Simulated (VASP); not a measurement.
The system is EuO2.

```xyz
3
Lattice="-1.9306 1.9306 2.7386 1.9306 -1.9306 2.7386 1.9306 1.9306 -2.7386" Properties=species:S:1:pos:R:3 pbc="T T T"
Eu    0.0000    0.0000    2.7386
O     1.9306    0.0000    1.3693
O     0.0000    1.9306    1.3693
```

The cell comes from a database or a generator and needn't be the stable form of this composition.

| Quantity | Value |
| --- | --- |
| Program | VASP 6.6.1 |
| Task | relaxation of cell and atoms |
| Functional | r2SCAN |
| Dispersion | rVV10 |
| Potentials or basis | VASP PAW PBE potentials, release 64 (Eu, O) |
| Cutoff | 600 eV |
| k mesh | 7 × 7 × 7 |
| Occupations | gaussian, width 0.05 eV |
| Spin | collinear spin, ferromagnetic start |
| Starting moments | [7.0, 0.0, 0.0] μB |

At the start: pressure -4.0 GPa; volume 13.61 Å³/atom.

**Question.** Where does the relaxation end?

**Answer.** Over 3 steps the energy falls by 5.1 meV/atom and the volume is 13.21 Å³/atom (-3.0 %); space group Fm-3m (No. 225, to 0.05 Å); moment 5.00 μB per cell.

The path:
| step | energy change (eV) | largest force (eV/Å) | pressure (GPa) | volume (Å³) |
| --- | --- | --- | --- | --- |
| 1 | 0.0000 | 0.0000 | -3.96 | 40.83 |
| 2 | -0.0089 | 0.0000 | 2.83 | 38.87 |
| 3 | -0.0154 | 0.0000 | -0.05 | 39.62 |

Final structure:
```yaml
crystal:
  lattice:
    - [-1.91127, 1.91127, 2.71147]
    - [1.91127, -1.91127, 2.71147]
    - [1.91127, 1.91127, -2.71147]
  atoms:
    - { symbol: Eu, position: [0.50000, 0.50000, 0.00000] }
    - { symbol: O, position: [0.25000, 0.75000, 0.50000] }
    - { symbol: O, position: [0.75000, 0.25000, 0.50000] }
```

Caveat: the PAW data sets were made with another functional, which shifts forces and pressure a little; a cell with one magnetic atom can't hold antiferromagnetic order, which such compounds often take; without U or exact exchange the f levels are misplaced, which can close gaps and shift moments and volumes.

Cost: the VASP run behind this (3 atoms in its input) took 16 min of wall time on one MPI rank of Intel Xeon 6975P-C (Granite Rapids). The command was `mpirun -np 1 vasp_std > vasp.out`. The host was shared, so the time is rough.
